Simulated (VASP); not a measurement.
Runs of VASP 6.6.1 on Cu3Pd. The structure is cubic, space group Pm-3m (No. 221). Conventional cell: a = 3.690 Å, b = 3.690 Å, c = 3.690 Å, α = 90.00°, β = 90.00°, γ = 90.00°. Cu (site symmetry 4/mmm) is surrounded by 8 Cu at 2.61 Å and 4 Pd at 2.61 Å. Around Pd (site symmetry m-3m) lie 12 Cu at 2.61 Å. 

| task | cell | k mesh | cutoff (eV) | smearing | gap on the mesh (eV) | pressure (GPa) |
| --- | --- | --- | --- | --- | --- | --- |
| relaxation of cell and atoms | relaxed | 12 × 12 × 12 | 600 | gaussian 0.1 eV | none | -0.1 |
| single point | Pm-3m, 12.56 Å³/atom | 6 × 6 × 6 | 520 | gaussian 0.1 eV | none | (a) |
| single point | Pm-3m, 12.19 Å³/atom | 12 × 12 × 12 | 520 | gaussian 0.1 eV | none | 0.8 |
| single point | cell and atoms relaxed tightly for response | 12 × 12 × 12 | 520 | fermi-dirac 0.15 eV | none | 0.6 |

Alike in all rows: level PBEsol; potentials or basis VASP PAW PBE potentials, release 64 (Cu, Pd); no spin polarisation.

Task: Estimate the missing entries.

Result: (a) -4.6.

Caveats: the PAW data sets were made with another functional, which shifts forces and pressure a little.

A k mesh can miss the band edges, and the runs leave out spin-orbit coupling on Pd.

A gap of «none» marks a metal or a gap under the smearing width.

Wall-clock times with 4 atoms in the input: PBEsol single point (3 runs), 15 to 62 s each; PBEsol cell relaxation, 7.7 min. They ran on one MPI rank of Intel Xeon 6975P-C (Granite Rapids). Launch command: `mpirun -np 1 vasp_std > vasp.out`. The times give a sense of scale, and aren't a controlled comparison. The hosts were shared with other jobs, which can slow a run.
